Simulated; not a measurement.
# MnAu: equation of state with PBE0

The system is MnAu.

```
CELL_PARAMETERS angstrom
3.20776 0.00000 0.00000
0.00000 3.20776 0.00000
0.00000 0.00000 3.20776
ATOMIC_POSITIONS crystal
Au 0.00000 0.00000 0.00000
Mn 0.50000 0.50000 0.50000
```

The cell comes from a database or a generator and needn't be the stable form of this composition.

```json
{
  "Program": "unnamed code",
  "Task": "equation of state",
  "Functional": "PBE0",
  "Potentials or basis": "built-in PAW",
  "Cutoff": "420 eV",
  "Density cutoff": "1680 eV",
  "k mesh": "6 × 6 × 6",
  "Occupations": "fermi-dirac, width 0.05 eV",
  "Spin": "collinear spin, ferromagnetic start",
  "Starting moments": "[0.0, 4.0] μB"
}
```

The equilibrium volume is 17.21 Å³/atom, the bulk modulus is 114 GPa and the pressure derivative of the bulk modulus is 5.2.

Energy against volume, from the lowest point:
```tsv
volume (Å³/atom)	energy (meV/atom)
15.513	74.05
15.843	46.01
16.173	25.38
16.503	11.25
16.834	3.04
17.164	0.00
17.494	1.51
```

All runs of the series together: 5 min on 2 threads of AMD EPYC 7R13 Processor (Zen 3), on a shared host.

Caveat: the magnetic or orbital state may not be the lowest; the PAW data sets were made with another functional, which shifts forces and pressure a little. Spin-orbit coupling is left out, which matters for the levels of Au.
